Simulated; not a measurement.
# GdCu (Pm-3m): a series of runs

The runs below take GdCu through single point, with PBE.

Everything below comes from runs of the program. Logs are shortened: lines on timing, memory, paths and dates and some standing lists are left out, and cuts for length are marked.

## Step 1: The crystal as given

It takes space group Pm-3m (No. 221, cubic). The conventional cell has a = 3.502 Å, b = 3.502 Å, c = 3.502 Å, α = 90.00°, β = 90.00°, γ = 90.00°. Gd (site symmetry m-3m) has 8 Cu at 3.03 Å as nearest neighbours. Cu (site symmetry m-3m) is surrounded by 8 Gd at 3.03 Å.

## Step 2: Single point, PBE

Contents of input.yaml:

```yaml
crystal:
  lattice:
    - [3.502, 0.0, 0.0]
    - [0.0, 3.502, 0.0]
    - [0.0, 0.0, 3.502]
  atoms:
    - { symbol: Gd, position: [0.5, 0.5, 0.5] }
    - { symbol: Cu, position: [0.0, 0.0, 0.0] }
hamiltonian:
  xc: pbe
  pseudopotentials: { kind: paw }
kpoints:
  mp_grid: { grid: [8, 8, 8] }
scf:
  occupations: { method: fermi_dirac, width: 0.05 }
output:
  forces: true
  stress: true
  eigenvalues: true
  write_density: true
  write_potential: true
  elf: true
  volumetric_format: npy
```

Potentials or basis: built-in PAW.

Command:

```bash
dft run input.yaml --threads 2 --pin off --max-ram 5632MiB --backend cpu --events-out ev --progress --plain --runs-dir out
```

The program printed:

```text
Warning: RAYON_NUM_THREADS=2 ignored (pool sized by the plan → 2); use --threads N
band count auto-derived: 25 (N_el = 37.0; filled up to band 19; 23 by the electrons, moments and atoms)
Engine: dft, x86_64-unknown-linux-gnu
Pseudopotentials: kind: paw
Pseudopotential: Gd, paw, valence charge 18, recommended cutoff 420 eV (normal), Gd.paw
Pseudopotential: Cu, paw, valence charge 19, recommended cutoff 420 eV (normal), Cu.paw
Functional definition: PBE
  parameter kappa = 0.804
  parameter beta = 0.06672455060314922
  exchange = pbe_x(kappa = kappa, mu = beta*pi^2/3)
  correlation = pbe_c(beta = beta)
Crystal: 2 atoms, lattice volume = 42.949 Å³
Basis set: ecut = 420 eV, 847 PW (Γ), exchange–correlation on 48×48×48 points (8 copies of the dense FFT grid, shifted against one another)
Bands: 25, of which v1, the nominal top of the filled ones, is band 19 counted from 1 (18 counted from 0)
Symmetry: 48 space group operations
Space group: Pm-3m (ITA 221), of the structure as read, at distance tolerance 3.5e-5 Å
k-points: 35 of 512
Non-local potential: Gd, projectors of the file, l = 0: 3, l = 1: 2, l = 2: 2, l = 3: 3
Non-local potential: Cu, projectors of the file, l = 0: 3, l = 1: 2, l = 2: 3, l = 3: 1
PAW form: soft (Blöchl's): semilocal exchange-correlation on the pseudo side does not see the compensation charge
PAW one-centre angular grid: Gd, 590 points (default); XC on 64 Gauss nodes
PAW one-centre angular grid: Cu, 590 points (default); XC on 64 Gauss nodes
Initial density: superposition of atomic densities (neutral atoms: chi_scale 0, normalization atom), corrected by the library's trained network
Initial wavefunctions: pseudopotential atomic-orbital guess
Functional: x = pbe(κ = 0.804, μ = 0.2195149727645171), c = pbe(β = 0.06672455060314922)
SCF iter   1: F=—  HF=-15950.463395 eV  |F-HF|=—  |Δ(HF+E_count)|=         —  Δρ=4.70e-3  dr2=5.66e-3  ethr=1.77e-3  ⟨swp⟩=5.1  Hψ=3142  notcnv=0
preconditioner: auto → Kerker (q_TF=auto, 2.661 Å⁻¹)  [metal: Δε(μ)=0.003 eV  Ē_g=7.021 eV  σ=0.050 eV  W_gap=0.01  n_scr=18 (ndim 8)  ℏωp=29.4 eV  f_vac=0.000  D(μ)=45.54/eV (n_scr^D=1934)]
SCF iter   2: F=—  HF=-15950.464971 eV  |F-HF|=—  |Δ(HF+E_count)|=   1.58e-3  Δρ=3.94e-3  dr2=2.91e-3  ethr=1.53e-5  ⟨swp⟩=2.0  Hψ=1484  notcnv=0
SCF iter   3: F=—  HF=-15950.468332 eV  |F-HF|=—  |Δ(HF+E_count)|=   3.36e-3  Δρ=3.50e-3  dr2=1.18e-3  ethr=7.87e-6  ⟨swp⟩=1.0  Hψ=875  notcnv=0
SCF iter   4: F=—  HF=-15950.472029 eV  |F-HF|=—  |Δ(HF+E_count)|=   3.70e-3  Δρ=2.78e-3  dr2=4.54e-4  ethr=3.18e-6  ⟨swp⟩=2.1  Hψ=1038  notcnv=0
SCF iter   5: F=—  HF=-15950.473406 eV  |F-HF|=—  |Δ(HF+E_count)|=   1.38e-3  Δρ=2.39e-3  dr2=3.07e-4  ethr=1.23e-6  ⟨swp⟩=1.0  Hψ=875  notcnv=0
SCF iter   6: F=—  HF=-15950.477180 eV  |F-HF|=—  |Δ(HF+E_count)|=   3.77e-3  Δρ=1.70e-3  dr2=1.66e-4  ethr=8.30e-7  ⟨swp⟩=2.1  Hψ=1403  notcnv=0
SCF iter   7: F=—  HF=-15950.478787 eV  |F-HF|=—  |Δ(HF+E_count)|=   1.61e-3  Δρ=4.94e-4  dr2=2.30e-5  ethr=4.49e-7  ⟨swp⟩=2.0  Hψ=1426  notcnv=0
SCF iter   8: F=—  HF=-15950.478818 eV  |F-HF|=—  |Δ(HF+E_count)|=   3.17e-5  Δρ=2.25e-4  dr2=6.99e-6  ethr=6.21e-8  ⟨swp⟩=2.0  Hψ=1383  notcnv=0
SCF iter   9: F=—  HF=-15950.478829 eV  |F-HF|=—  |Δ(HF+E_count)|=   1.09e-5  Δρ=9.62e-5  dr2=1.07e-6  ethr=1.89e-8  ⟨swp⟩=2.8  Hψ=1499  notcnv=0
SCF iter  10: F=-15950.478831 eV  HF=-15950.478831 eV  |F-HF|=2.67e-8  |Δ(HF+E_count)|=   1.66e-6  Δρ=1.25e-5  dr2=6.42e-8  ethr=2.70e-10  ⟨swp⟩=7.1  Hψ=6298  notcnv=0
SCF 1 converged in 10 iterations: F = -15950.478831 eV  dr2 = 6.42e-8
SCF converged after 10 iterations
Free energy (F): -15950.478831 eV
Harris-Foulkes:  -15950.478831 eV  (|F-HF|=2.67e-8)
Internal energy: -15950.190497 eV  (E = F + TS)
E sigma→0 (E₀):  -15950.334664 eV
Entropy (-TS):   -0.288334 eV (-144.167 meV/atom)
Fermi energy:    13.748395 eV
--- Per-component energies (eV) ---
  E_band       = -377.584088
  E_kinetic    = 697.867853
  E_local      = -6726.384277  (includes V_loc(G=0)·N_el)
  E_nonlocal   = 698.943347
  E_hartree    = 2938.939452
  E_xc         = -318.349780
  E_vxc        = -362.778734  (∫ρ·V_xc dr)
  E_paw        = -8117.711199  (= ΣΔE_a)
  E_vpaw       = -563.100860  (= ΣTr[D̂ρ^β])
  E_aug_tail   = 0.000306  (compensation charges beyond the density's cutoff)
  E_ewald      = -5123.496199
  E_smearing   = -0.288334  (= −TS)
  E_closure    = 0.000000  (closes the sum)
  Σ components = -15950.478831   (vs F -15950.478831, Δ=0.00e0)
--- Forces (eV/Å), atoms counted from 1 ---
  atom   1  Gd     0.00000000     0.00000000    -0.00000000
  atom   2  Cu    -0.00000000     0.00000000     0.00000000
  max |Σ_I F_I| component: 5.78e-30 eV/Å
--- Stress (GPa, compression-positive) ---
       -0.915082      -0.000000       0.000000
       -0.000000      -0.915082       0.000000
        0.000000       0.000000      -0.915082
  P = ⅓ Tr σ = -0.9151 GPa (-9.151 kbar)
--- Band table (eV; the first three rows and the last of 35) ---
  k-point 0: bands = ["-98.8492", "-56.2150", "-56.2150", "-56.2150", "-28.3532", "-6.1392", "-6.1392", "-6.1392", "7.7297", "10.4116", "10.4116", "11.0881", "11.0881", "11.0881", "13.6719", "13.6719", "13.6719", "13.6960", "13.7716", "13.7716", "13.7716", "14.8702", "14.8702", "19.9604", "19.9604"]
  k-point 1: bands = ["-98.8492", "-56.2151", "-56.2150", "-56.2150", "-28.3477", "-6.2384", "-6.1311", "-6.1311", "8.0081", "10.4527", "10.4923", "11.0782", "11.0782", "11.0922", "13.6385", "13.6861", "13.6861", "13.7007", "13.7710", "13.7829", "13.7829", "14.8725", "14.8876", "18.6832", "18.6832"]
  k-point 2: bands = ["-98.8492", "-56.2154", "-56.2150", "-56.2150", "-28.3341", "-6.4688", "-6.1113", "-6.1113", "8.7746", "10.5548", "10.6778", "11.0563", "11.0563", "11.1020", "13.5508", "13.7122", "13.7251", "13.7251", "13.7697", "13.8124", "13.8124", "14.4864", "14.8779", "17.4245", "17.4245"]
  k-point 34: bands = ["-98.8491", "-56.2157", "-56.2157", "-56.2157", "-28.2425", "-6.5856", "-6.5856", "-6.5856", "10.9373", "10.9373", "10.9373", "11.3576", "11.3576", "12.5191", "12.5191", "12.5191", "13.1262", "13.6704", "13.6704", "13.6704", "13.8933", "13.8933", "13.8933", "16.0446", "21.5131"]
```

Run time: 1.6 s. Hardware: 2 threads of Intel Xeon Platinum 8259CL at 2.50GHz (Skylake/Cascade Lake), shared host; peak memory 0.42 GiB.

Results:

```yaml
Free_energy: -15950.4788 eV
Pressure: -0.9 GPa
Band_gap_on_the_k_mesh: none (metal or under the smearing width)
```

Caveat: without U or exact exchange the f levels are misplaced, which can close gaps and shift moments and volumes.

## Step 3: Single point, PBE, collinear spin, ferromagnetic start

Contents of input.yaml:

```yaml
crystal:
  lattice:
    - [3.502, 0.0, 0.0]
    - [0.0, 3.502, 0.0]
    - [0.0, 0.0, 3.502]
  atoms:
    - { symbol: Gd, position: [0.5, 0.5, 0.5], spin: 7.0 }
    - { symbol: Cu, position: [0.0, 0.0, 0.0], spin: 0.6 }
hamiltonian:
  xc: pbe
  pseudopotentials: { kind: paw }
magnetization:
  spin_polarized: true
kpoints:
  mp_grid: { grid: [8, 8, 8] }
scf:
  occupations: { method: fermi_dirac, width: 0.05 }
output:
  forces: true
  stress: true
  eigenvalues: true
```

Potentials or basis: built-in PAW.

Command:

```bash
dft run input.yaml --threads 2 --pin off --max-ram 5632MiB --backend cpu --events-out ev --progress --plain --runs-dir out
```

Run time: 4.3 s. Hardware: 2 threads of Intel Xeon Platinum 8259CL at 2.50GHz (Skylake/Cascade Lake), shared host; peak memory 0.47 GiB.

The run converged. Its results:

- Free energy: -15957.8376 eV
- Pressure: 0.5 GPa
- Band gap on the k mesh: none (metal or under the smearing width)
- Net moment: 7.14 μB per cell
- Absolute moment: 7.16 μB per cell
- Site moments: Gd +6.98; Cu +0.01 μB

Levels at points of the mesh, in eV from the Fermi level:
Spin up:
| k point | band 20 | band 21 | band 22 | band 23 | band 24 | band 25 |
| --- | --- | --- | --- | --- | --- | --- |
| (0.00, 0.00, 0.00) | -2.86 | -2.86 | 0.14 | 0.14 | 4.75 | 4.75 |
| (0.00, 0.00, -0.50) | -2.84 | -2.71 | -2.00 | -0.04 | 1.52 | 1.52 |
| (0.00, -0.50, -0.50) | -2.59 | -2.16 | 0.60 | 0.91 | 0.91 | 3.23 |
| (-0.50, -0.50, -0.50) | -2.58 | -1.92 | -1.92 | -1.92 | 1.62 | 6.38 |
Spin down:
```tsv
k point	band 11	band 12	band 13	band 14	band 15	band 16	band 17	band 18	band 19	band 20
(0.00, 0.00, 0.00)	-3.52	-2.85	-2.85	-2.85	0.57	0.57	0.57	0.59	0.59	0.59
(0.00, 0.00, -0.50)	-2.90	-2.90	-2.81	-2.76	-1.95	0.55	0.59	0.65	0.65	0.76
(0.00, -0.50, -0.50)	-3.10	-3.10	-2.57	-2.05	0.24	0.24	0.59	0.60	0.60	0.74
(-0.50, -0.50, -0.50)	-2.99	-2.55	-2.55	-1.50	-1.50	-1.50	-0.17	0.60	0.60	0.60
```

Caveat: spin-orbit coupling is left out, which moves the levels of the heavy elements; without U or exact exchange the f levels are misplaced, which can close gaps and shift moments and volumes. The state reached can hang on the start; a lower one may exist.

## Step 4: Single point, PBE, collinear spin, antiferromagnetic start

input.yaml, as its differences from that of step 3:

```diff
@@ -7,3 +7,3 @@
     - { symbol: Gd, position: [0.5, 0.5, 0.5], spin: 7.0 }
-    - { symbol: Cu, position: [0.0, 0.0, 0.0], spin: 0.6 }
+    - { symbol: Cu, position: [0.0, 0.0, 0.0], spin: -0.6 }
 hamiltonian:
```

Potentials or basis: built-in PAW.

Command:

```bash
dft run input.yaml --threads 2 --pin off --max-ram 5632MiB --backend cpu --events-out ev --progress --plain --runs-dir out
```

The program printed:

```text
Warning: RAYON_NUM_THREADS=2 ignored (pool sized by the plan → 2); use --threads N
[... 9 set-up lines as earlier in the session ...]
Crystal: 2 atoms, lattice volume = 42.949 Å³
Basis set: ecut = 420 eV, 847 PW (Γ), exchange–correlation on 48×48×48 points (8 copies of the dense FFT grid, shifted against one another)
Bands: 27, of which v1, the nominal top of the filled ones, is band 19 counted from 1 (18 counted from 0)
[... 2 set-up lines as earlier in the session ...]
Magnetic group: BNS 221.92 (UNI 1594), of the structure as read, at distance tolerance 3.5e-5 Å
k-points: 35 of 512
[... 4 set-up lines as earlier in the session ...]
[... 30 lines left out ...]
Harris-Foulkes:  -15957.837614 eV  (|F-HF|=5.72e-9)
Internal energy: -15957.825187 eV  (E = F + TS)
E sigma→0 (E₀):  -15957.831401 eV
Entropy (-TS):   -0.012428 eV (-6.214 meV/atom)
Fermi energy:    14.163777 eV
--- Per-component energies (eV) ---
  E_band       = -408.814753
  E_kinetic    = 702.229053
  E_local      = -6693.970296  (includes V_loc(G=0)·N_el)
  E_nonlocal   = 677.732700
  E_hartree    = 2913.392807
  E_xc         = -322.420703
  E_vxc        = -367.917747  (∫ρ·V_xc dr)
  E_paw        = -8111.292856  (= ΣΔE_a)
  E_vpaw       = -553.666340  (= ΣTr[D̂ρ^β])
  E_aug_tail   = 0.000307  (compensation charges beyond the density's cutoff)
  E_ewald      = -5123.496199
  E_smearing   = -0.012428  (= −TS)
  E_closure    = 0.000000  (closes the sum)
  Σ components = -15957.837614   (vs F -15957.837614, Δ=0.00e0)
--- Forces (eV/Å), atoms counted from 1 ---
  atom   1  Gd    -0.00000000    -0.00000000    -0.00000000
  atom   2  Cu    -0.00000000     0.00000000    -0.00000000
  max |Σ_I F_I| component: 7.69e-30 eV/Å
--- Stress (GPa, compression-positive) ---
        0.471279       0.000000       0.000000
        0.000000       0.471279       0.000000
        0.000000       0.000000       0.471279
  P = ⅓ Tr σ = 0.4713 GPa (4.713 kbar)
--- Band table (eV; the first three rows and the last of 70) ---
  k-point 0 ↑: bands = ["-98.6318", "-55.9943", "-55.9943", "-55.9943", "-30.9638", "-8.1759", "-8.1759", "-8.1759", "7.6358", "9.6084", "9.6084", "9.6084", "9.6127", "9.6127", "9.6127", "9.6576", "10.5329", "10.5329", "11.3055", "11.3055", "11.3055", "14.3030", "14.3030", "18.9161", "18.9161", "18.9161", "20.3641"]
  k-point 1 ↑: bands = ["-98.6318", "-55.9944", "-55.9943", "-55.9943", "-30.9593", "-8.2561", "-8.1693", "-8.1693", "7.9047", "9.5862", "9.5947", "9.6067", "9.6067", "9.6199", "9.6199", "9.6481", "10.6130", "10.6235", "11.3064", "11.3064", "11.3271", "14.2820", "14.3517", "17.9368", "17.9368", "18.9151", "19.5834"]
  k-point 2 ↑: bands = ["-98.6318", "-55.9947", "-55.9943", "-55.9943", "-30.9483", "-8.4439", "-8.1534", "-8.1534", "8.6466", "9.5425", "9.5640", "9.5980", "9.5980", "9.6260", "9.6432", "9.6432", "10.8042", "10.8195", "11.3111", "11.3111", "11.3786", "14.0930", "14.2252", "16.7581", "16.7581", "18.9127", "18.9134"]
  k-point 34 ↓: bands = ["-98.6177", "-55.9819", "-55.9819", "-55.9819", "-27.7795", "-6.3423", "-6.3423", "-6.3423", "11.1713", "11.1713", "11.1713", "11.6089", "11.6089", "12.6606", "12.6606", "12.6606", "13.9951", "14.7664", "14.7664", "14.7664", "14.8799", "14.8799", "14.8799", "16.6216", "21.7751", "21.7751", "21.7751"]
```

Run time: 4.1 s. Hardware: 2 threads of Intel Xeon Platinum 8259CL at 2.50GHz (Skylake/Cascade Lake), shared host; peak memory 0.46 GiB.

What came out:

* Free energy: -15957.8376 eV
* Pressure: 0.5 GPa
* Band gap on the k mesh: none (metal or under the smearing width)
* Net moment: 7.14 μB per cell
* Absolute moment: 7.16 μB per cell
* Site moments: Gd +6.98; Cu +0.01 μB

Levels at points of the mesh, in eV from the Fermi level:
Spin up:
```tsv
k point	band 19	band 20	band 21	band 22	band 23	band 24	band 25	band 26
(0.00, 0.00, 0.00)	-2.86	-2.86	-2.86	0.14	0.14	4.75	4.75	4.75
(0.00, 0.00, -0.50)	-2.84	-2.84	-2.71	-2.00	-0.04	1.52	1.52	4.75
(0.00, -0.50, -0.50)	-3.14	-2.59	-2.16	0.60	0.91	0.91	3.23	3.23
(-0.50, -0.50, -0.50)	-2.58	-2.58	-1.92	-1.92	-1.92	1.62	6.38	6.38
```
Spin down:
| k point | band 11 | band 12 | band 13 | band 14 | band 15 | band 16 | band 17 | band 18 | band 19 | band 20 |
| --- | --- | --- | --- | --- | --- | --- | --- | --- | --- | --- |
| (0.00, 0.00, 0.00) | -3.52 | -2.85 | -2.85 | -2.85 | 0.57 | 0.57 | 0.57 | 0.59 | 0.59 | 0.59 |
| (0.00, 0.00, -0.50) | -2.90 | -2.90 | -2.81 | -2.76 | -1.95 | 0.55 | 0.59 | 0.65 | 0.65 | 0.76 |
| (0.00, -0.50, -0.50) | -3.10 | -3.10 | -2.57 | -2.05 | 0.24 | 0.24 | 0.59 | 0.60 | 0.60 | 0.74 |
| (-0.50, -0.50, -0.50) | -2.99 | -2.55 | -2.55 | -1.50 | -1.50 | -1.50 | -0.17 | 0.60 | 0.60 | 0.60 |

Caveat: spin-orbit coupling is left out, which moves the levels of the heavy elements; without U or exact exchange the f levels are misplaced, which can close gaps and shift moments and volumes. The state reached can hang on the start; a lower one may exist.

## Step 5: Overview

```csv
spin,gap on the mesh (eV),pressure (GPa),moment (μB)
off,none,-0.9,-
"collinear, ferromagnetic start",none,0.5,7.14
"collinear, antiferromagnetic start",none,0.5,7.14
```

Alike in all rows: task single point; level PBE; potentials or basis built-in PAW; cell as given; k mesh 8 × 8 × 8; cutoff (eV) 420; smearing fermi-dirac 0.05 eV.

Every run on the cell as given and a fine mesh finds a metal.

Caveats: without U or exact exchange the f levels are misplaced, which can close gaps and shift moments and volumes; spin-orbit coupling is left out, which moves the levels of the heavy elements (some runs).

Absolute energies hang on the potentials; compare differences alone.
